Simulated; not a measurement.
Wanted: the native input for a run.

```yaml
Task: single point
Functional: PBE
Potentials_or_basis: built-in PAW
Cutoff: "420 eV (not typed: the program's choice for these potentials)"
k_mesh: 10 × 10 × 10
Occupations: gaussian, width 0.013 eV
Spin: collinear spin, ferromagnetic start
Starting_moments: "[0.0, 3.0, 0.0, 0.0] μB"
```

Crystal: FeAgO2.

```
Ag Fe O
1.0
     1.51955    0.87731    6.19667
    -1.51955    0.87731    6.19667
     0.00000   -1.75463    6.19667
Ag Fe O
1 1 2
Cartesian
  0.0000 0.0000 0.0000
  0.0000 0.0000 9.2950
  0.0000 0.0000 16.5228
  0.0000 0.0000 2.0672
```

These files were run (other wordings do the same):

input.yaml

```yaml
crystal:
  lattice:
    - [1.51955, 0.8773126015, 6.1966666667]
    - [-1.51955, 0.8773126015, 6.1966666667]
    - [0.0, -1.7546252031, 6.1966666667]
  atoms:
    - { symbol: Ag, position: [0.0, 0.0, 0.0] }
    - { symbol: Fe, position: [0.5, 0.5, 0.5], spin: 3.0 }
    - { symbol: O, position: [0.8888, 0.8888, 0.8888] }
    - { symbol: O, position: [0.1112, 0.1112, 0.1112] }
hamiltonian:
  xc: pbe
  pseudopotentials: { kind: paw }
magnetization:
  spin_polarized: true
kpoints:
  mp_grid: { grid: [10, 10, 10] }
scf:
  occupations: { method: gaussian, width: 0.013 }
output:
  forces: true
  stress: true
  eigenvalues: true
```

Potentials or basis: built-in PAW.

Run with:

```console
$ dft run input.yaml --threads 2 --pin off --max-ram 5632MiB --backend cpu --events-out ev --progress --plain --runs-dir out
```

It gave:

The pressure is 4.2 GPa and the largest force is 0.061 eV/Å. The band gap on the k mesh is none (metal or under the smearing width), the net moment is 4.80 μB per cell and the absolute moment is 4.80 μB per cell. The site moments are Ag +0.05; Fe +3.71; O +0.31 μB.

Caveat: the pressure holds a Pulay correction of +0.5 GPa for the finite cutoff; a cell with one magnetic atom can't hold antiferromagnetic order, which such compounds often take; semilocal functionals often make such compounds metallic where correlation or magnetic order opens a gap, which also shifts bond lengths.

It took 16 s on 2 threads of Arm Neoverse V1, with other jobs on the host, peak memory 0.52 GiB.
